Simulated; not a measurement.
Runs of the program on SrCo2As2. The structure is tetragonal, space group I4/mmm (No. 139). Conventional cell: a = 3.982 Å, b = 3.982 Å, c = 11.449 Å, α = 90.00°, β = 90.00°, γ = 90.00°. Around Sr (site symmetry 4/mmm) lie 8 As at 3.29 Å and 8 Co at 3.49 Å. Around As (site symmetry 4mm) lie 4 Co at 2.30 Å. Co (site symmetry -4m2) is surrounded by 4 As at 2.30 Å. The cell is a database's computed one.

| task | level | spin | k mesh | smearing | points for each segment of the path | gap on the mesh (eV) | pressure (GPa) | moment (μB) | largest force (eV/Å) |
| --- | --- | --- | --- | --- | --- | --- | --- | --- | --- |
| single point | PBE | collinear, ferromagnetic start | 9 × 9 × 9 | gaussian 0.014 eV | - | none | 2.1 | 1.16 | 0.56 |
| band structure | PBEsol | collinear, ferromagnetic start | 9 × 9 × 9 | fermi-dirac 0.05 eV | 14 | none | -2.6 | (a) | 0.26 |
| band structure | LDA | non-collinear, ferromagnetic start, SOC | 7 × 7 × 7 | fermi-dirac 0.05 eV | 14 | none | -5.9 | 1.14 | (b) |
| single point | PBE | collinear, ferromagnetic start | 9 × 9 × 9 | gaussian 0.013 eV | - | none | 2.1 | 1.16 | 0.56 |

Alike in all rows: potentials or basis built-in PAW; cell as given; cutoff (eV) 420.

Question: Estimate the missing entries.

Answer: (a) 1.11; (b) 0.01.

Caveats: the PAW data sets come from PBE, with cores solved anew for the run's functional, which leaves a small shift of forces and pressure (some runs); the thresholds are loose for stress (some runs).

A k mesh can miss the band edges, and rows without SOC leave out spin-orbit coupling on As, Sr.

A gap of «none» marks a metal or a gap under the smearing width.

Wall-clock times with 5 atoms in the input: PBE single point (2 runs), 8.8 to 11 s each on 2 threads of AMD EPYC 9R45 (Zen 5); PBEsol band structure, 44 s on 2 threads of Intel Xeon 6975P-C (Granite Rapids); LDA band structure with spin-orbit coupling, 4.5 min on 2 threads of AMD EPYC 7R43 (Zen 3). Launch command: `dft run input.yaml --threads 2 --pin off --max-ram 5632MiB --backend cpu --events-out ev --progress --plain --runs-dir out`. This isn't a like-for-like benchmark. The hosts were shared, and the program was a development build.
